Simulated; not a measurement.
Level of theory: DFT PBEsol, scalar-relativistic, plane waves, PAW.

Plane waves to 420 eV, a k mesh through Γ of 12×12×8 on the computed 4-atom cell and Gaussian smearing (0.05 eV); no spin polarisation.

Structure with the computed forces (eV/Å) in the last three columns:

```xyz
4
Lattice="3.9580 0.0000 0.0000 -1.9790 3.4277 0.0000 0.0000 0.0000 4.7507" Properties=species:S:1:pos:R:3:forces:R:3 pbc="T T T" pressure_GPa=3.32
Ca    0.0000    2.2851   -0.0426    0.0000    0.0000    0.2330
Ga    0.0000    0.0000    2.7481    0.0000    0.0000   -1.1950
Si    1.9790    1.1426    2.0233    0.0000    0.0000    0.2440
H     0.0000    0.0000    4.3712    0.0000    0.0000    0.7180
```

Stress tensor (GPa, compression positive):

```
4.21 0.00 0.00
0.00 4.21 0.00
0.00 0.00 1.53
```

The PBEsol single point behind this (4 atoms in its input) took 26 s (wall time) on one thread (processor not recorded). The program was a development build.
